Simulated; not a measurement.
YHg: elastic constants from stress and strain

```
CELL_PARAMETERS angstrom
3.68200 0.00000 0.00000
0.00000 3.68200 0.00000
0.00000 0.00000 3.68200
ATOMIC_POSITIONS crystal
Y 0.50000 0.50000 0.50000
Hg 0.00000 0.00000 0.00000
```

Atom numbers follow the list: Y1, Hg2.

The cell is COD entry 1523310, as deposited and not checked against the literature; nothing was relaxed.

Spin polarisation is left out, and whether a magnetic state lies lower isn't shown here.

Spin–orbit coupling is left out, though it moves levels of the heavy atoms by tenths of an eV or more.

Theory: DFT, PBE, all-electron LAPW, scalar-relativistic.

Settings: a Γ-centred 11×11×11 k mesh, Fermi–Dirac smearing of 0.08 eV, basis error target 0.25 meV/atom, no spin polarisation.

The unstrained cell is at 2.56 GPa. Large strains and very small stresses are left out. Each strain is applied once, with fractional coordinates held (clamped ions), and σ below is the change of stress, positive in tension. One finite strain gives stress–strain coefficients at this pressure with an error of the order of the strain times third-order constants, a few per cent for each per cent of strain. In a metal the k mesh adds noise of tens of per cent to soft shears.

Problem. With z strained by +1 % at fixed volume, the run gives σzz − σxx = 0.47 GPa and εzz − εxx = 0.0150. Which stiffness follows?

Solution. C11 − C12 = (σzz − σxx)/(εzz − εxx) = 31 GPa.

Problem. Estimate the stiffness probed by this change, and the stress that it gives: xy engineering shear strain of +3 %.

Solution. σxy = 1.19 GPa and γxy = 2εxy = 0.0300, so C44 (clamped ions) = σxy/γxy = 40 GPa.

Problem. Scaling the volume by 0.9700 and 1.0300 gives 5.06 GPa and 0.44 GPa. Combine this with the best C11 − C12 to estimate C11 and C12.

Solution. B = −ΔP/Δln V = 77.0 GPa = (C11 + 2 C12)/3; with C11 − C12 = 31.3 GPa, C11 = B + (2/3)(C11 − C12) = 98 GPa and C12 = B − (C11 − C12)/3 = 67 GPa.

Time and hardware: 5 timed runs behind this (inputs of 2 atoms) took 29 to 95 s of wall time each (median 38 s), on one thread (processor not recorded). The program was a development build.
